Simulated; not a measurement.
All numbers below come from an electronic-structure code, DFT PBE, scalar-relativistic, plane waves, PAW. Cutoff 420 eV, Γ-centred meshes of about 0.25 Å⁻¹ or finer for metals and 0.3 Å⁻¹ for insulators (2π included), Gaussian smearing. These runs have no spin polarisation.

All energies are static (0 K, no zero-point motion).

Two relaxed structures of MoS₂:

A.

```xyz
3
Lattice="1.5926 0.9195 7.3920 -1.5926 0.9195 7.3920 0.0000 -1.8389 7.3920" Properties=species:S:1:pos:R:3 pbc="T T T"
Mo    0.0000    0.0000   22.1756
S     0.0000    0.0000    8.9539
S     0.0000    0.0000    5.8292
```

B.

```xyz
6
Lattice="3.1852 0.0000 0.0000 -1.5926 2.7585 0.0000 0.0000 0.0000 14.7008" Properties=species:S:1:pos:R:3 pbc="T T T"
Mo    1.5926    0.9195   11.0256
Mo    0.0000    1.8390    3.6752
S     0.0000    1.8390    9.4631
S     0.0000    1.8390   12.5880
S     1.5926    0.9195    2.1127
S     1.5926    0.9195    5.2376
```

Question: Which would you expect to be lower, and how large is the difference?

Answer: They are level within the accuracy (under 1 meV/atom apart). A has the 3R molybdenite type, space group R3m (No. 160), 21.6 Å³/atom and a gap of 1.44 eV on its mesh; B has the 2H molybdenite type, space group P6_3/mmc (No. 194), 21.5 Å³/atom and a gap of 1.43 eV. Counting S atoms around Mo (those within 1.25 times the shortest such distance or 1.15 times the sum of covalent radii, 1.27 where that leaves under three), A and B both have Mo 6. Both come from trial cells of a structure search. A has the structure into which a cell as deposited in COD relaxes.

Weakly bound directions are ill-defined at this level, which has no dispersion term (R3m, P6_3/mmc), and this can change margins and order among such cells. Kohn–Sham gaps at this level usually fall short of measured ones. Trial moments fell under 0.15 μB along the way in R3m and P6_3/mmc; another start might hold them. With atoms moved at random, A and B came back.

Wall times, where recorded: PBE cell relaxation (6 runs, 3 to 6 atoms), 2.8 to 65 s each on one thread; PBE phonon run, 2.3 min on 3 threads. They ran on AMD EPYC 9R45 (Zen 5). Launch command of the longest: `dft run input.yaml --threads 3 --pin off --max-ram 7680MiB --backend cpu --events-out ev --progress --plain --runs-dir out`. Each time covers all that its run computed. The hosts were shared, and the program was a development build.
